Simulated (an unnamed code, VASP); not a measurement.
**W in VASP and in the unnamed code**

INCAR

```
SYSTEM = W
  ALGO = Normal
  EDIFF = 1E-7
  EDIFFG = -0.01
  ENCUT = 600
  GGA = RP
  IBRION = 2
  ISIF = 3
  ISMEAR = -1
  LASPH = .True.
  LCHARG = .False.
  LREAL = .False.
  LWAVE = .False.
  NELM = 100
  NSW = 60
  PREC = Accurate
  SIGMA = 0.05
```

The input KPOINTS:

```
k-points
0
Gamma
  11 11 11
  0 0 0
```

The input POSCAR:

```
W
1.0
    0.0000000000      2.0300000000      2.0300000000
    2.0300000000      0.0000000000      2.0300000000
    2.0300000000      2.0300000000      0.0000000000
W
1
Direct
    0.0000000000      0.0000000000      0.0000000000
```

Contents of input.yaml:

```yaml
crystal:
  lattice:
    - [0.0, 2.03, 2.03]
    - [2.03, 0.0, 2.03]
    - [2.03, 2.03, 0.0]
  atoms:
    - { symbol: W, position: [0.0, 0.0, 0.0] }
hamiltonian:
  xc: rpbe
  pseudopotentials: { kind: paw }
kpoints:
  mp_grid: { grid: [11, 11, 11] }
scf:
  occupations: { method: fermi_dirac, width: 0.05 }
output:
  forces: true
  stress: true
  eigenvalues: true
relax:
  f_tol: 0.01
  max_steps: 40
  cell: { stress_tol: 0.05 }
```

This isn't the form of W at room conditions, which is bcc.

Alike in both runs: task relaxation of cell and atoms; functional RPBE; k mesh 11 × 11 × 11; occupations fermi-dirac, width 0.05 eV; no spin polarisation.

|  | VASP | unnamed code |
| --- | --- | --- |
| version | VASP 6.6.1 | unnamed code |
| potentials or method | VASP PAW PBE potentials, release 64 (W_sv) | unnamed-code PAW |
| plane-wave cutoff (eV) | 600 | 420 |
| valence electrons in the cell | 14 | 14 |

|  | VASP | unnamed code | unnamed code less VASP |
| --- | --- | --- | --- |
| gap on the k mesh at the Fermi level, each at its own relaxed structure (eV) | none | none | - |
| relaxed volume (Å³/atom) | 16.67 | 16.65 | -0.024 |
| relaxed cell length with the largest relative difference (Å) | 2.868 | 2.866 | -0.0014 |

A gap of «none» marks a metal or a gap that the smearing closes.

Caveats: the PAW data sets were made with another functional, which shifts forces and pressure a little (VASP); the plane-wave basis is chosen anew once the cell has moved, so the energies of steps on either side of that aren't comparable (unnamed code); the PAW data sets come from PBE, with cores solved anew for the run's functional, which leaves a small shift of forces and pressure (unnamed code). The runs have no spin-orbit coupling, so splittings on W are missing.

Time and hardware:

- unnamed code: 2.5 s of wall time on 2 threads of an Arm Neoverse V1, started by `dft run input.yaml --threads 2 --pin off --max-ram 5632MiB --backend cpu --events-out ev --progress --plain --runs-dir out`.

Each run was timed once on a shared host, so it is rough. The unnamed code's time covers its whole relaxation, of 4 steps. The unnamed code was a development build.
